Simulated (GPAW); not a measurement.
MoW: band structure with PBEsol

MoW:

```
W Mo
1.0
     1.57928   -2.23430    0.00000
     1.57928    2.23430    0.00000
     0.00000    0.00000    4.48659
W Mo
1 1
Direct
  0.50000 0.50000 0.50000
  0.00000 0.00000 0.00000
```

The cell comes from a database or a generator and needn't be the stable form of this composition.

```json
{
  "Program": "GPAW 26.7.0",
  "Task": "band structure",
  "Functional": "PBEsol",
  "Potentials or basis": "PAW data sets generated in the run's folder for this functional",
  "Cutoff": "600 eV",
  "Basis": "pw",
  "k mesh": "10 × 10 × 6",
  "Occupations": "fermi-dirac, width 0.05 eV",
  "Spin": "no spin polarisation",
  "Maxiter": "150",
  "Band path": "GXSRAZGYX1A1TY,ZT",
  "Band points": "80"
}
```

```yaml
Pressure: -6.1 GPa
Band_gap_along_the_path: none (metal or under the smearing width)
```

Stress tensor (GPa, compression positive):
```
-5.11  0.00  0.00
 0.00 -6.05  0.00
 0.00  0.00 -7.01
```

Levels at the corners of the path, in eV from the Fermi level:
```tsv
point	band 10	band 11	band 12	band 13	band 14	band 15	band 16	band 17	band 18	band 19
Γ	-5.62	-3.46	-1.35	-1.35	-1.28	1.04	1.52	1.68	2.17	2.85
X	-4.62	-4.45	-3.45	-0.85	1.70	1.71	2.16	2.62	3.32	5.56
S	-4.06	-3.15	-3.10	-2.07	-1.91	1.16	1.89	2.31	3.13	5.84
R	-5.49	-3.51	-3.44	0.92	1.26	1.54	1.88	2.55	2.95	4.94
A	-3.35	-3.26	-3.25	-3.21	-2.94	2.29	2.32	2.61	2.70	8.59
Z	-5.45	-2.53	-2.53	-1.83	-1.70	0.93	0.99	1.63	1.64	1.65
Γ	-5.62	-3.46	-1.35	-1.35	-1.28	1.04	1.52	1.68	2.17	2.85
Y	-5.61	-5.53	-3.43	1.09	1.76	2.54	4.10	4.43	4.46	5.81
X1	-4.62	-4.45	-3.45	-0.85	1.70	1.71	2.16	2.62	3.32	5.56
A1	-3.35	-3.26	-3.25	-3.21	-2.94	2.29	2.32	2.61	2.70	8.59
T	-4.45	-3.54	-3.50	-0.90	-0.56	0.12	0.26	4.20	5.68	6.80
Y	-5.61	-5.53	-3.43	1.09	1.76	2.54	4.10	4.43	4.46	5.81
Z	-5.45	-2.53	-2.53	-1.83	-1.70	0.93	0.99	1.63	1.64	1.65
T	-4.45	-3.54	-3.50	-0.90	-0.56	0.12	0.26	4.20	5.68	6.80
```

It took 88 s on 1 thread of Arm Neoverse V1 (shared host), peak memory 0.32 GiB.

Caveat: spin-orbit coupling is left out, which moves the levels of the heavy elements.
